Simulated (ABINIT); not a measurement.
Runs of ABINIT 10.8.3 (patched build) on WO3. Symmetry: Pm-3m, No. 221, cubic system. Conventional cell: a = 3.806 Å, b = 3.806 Å, c = 3.806 Å, α = 90.00°, β = 90.00°, γ = 90.00°. W (site symmetry m-3m) has 6 O at 1.90 Å as nearest neighbours. O (site symmetry 4/mmm) has 2 W at 1.90 Å as nearest neighbours. The cell comes from a database or a generator and needn't be the stable form of this composition.

```csv
level,gap on the mesh (eV),pressure (GPa)
LDA,0.56,(c)
AM05,0.60,0.0
WC,0.62,0.0
PBEsol,0.60,-0.2
BLYP,(a),(d)
RPBE,0.71,(b)
revPBE,0.70,7.3
PW91,0.68,4.0
```

Alike in all rows: task single point; potentials or basis JTH PAW PBE v2.0; no spin polarisation; cell as given; k mesh 7 × 7 × 7; cutoff (eV) 762; smearing fermi-dirac 0.05 eV.

Question: Fill in the values left out.

Answer: (a) 0.72; (b) 8.2; (c) -5.0; (d) 8.3.

Caveats: the PAW data sets were made with another functional, which shifts forces and pressure a little; spin-orbit coupling is left out, which moves the levels of the heavy elements; an odd mesh through Γ misses points on the zone boundary, where band edges often lie; the atomic spheres overlap.

A k mesh can miss the band edges, and the runs leave out spin-orbit coupling on W.

Runs at the PBE level aren't shown here.

Cost: 8 timed runs behind this (inputs of 4 atoms) took 40 to 57 s of wall time each (median 48 s), on one thread of Arm Neoverse V2. Among them: LDA single point, 40 s; RPBE single point, 41 s; WC single point, 45 s; PBEsol single point, 50 s; PW91 single point, 56 s; AM05 single point, 57 s. Each time covers all that its run computed. The hosts were shared with other jobs, which can slow a run.
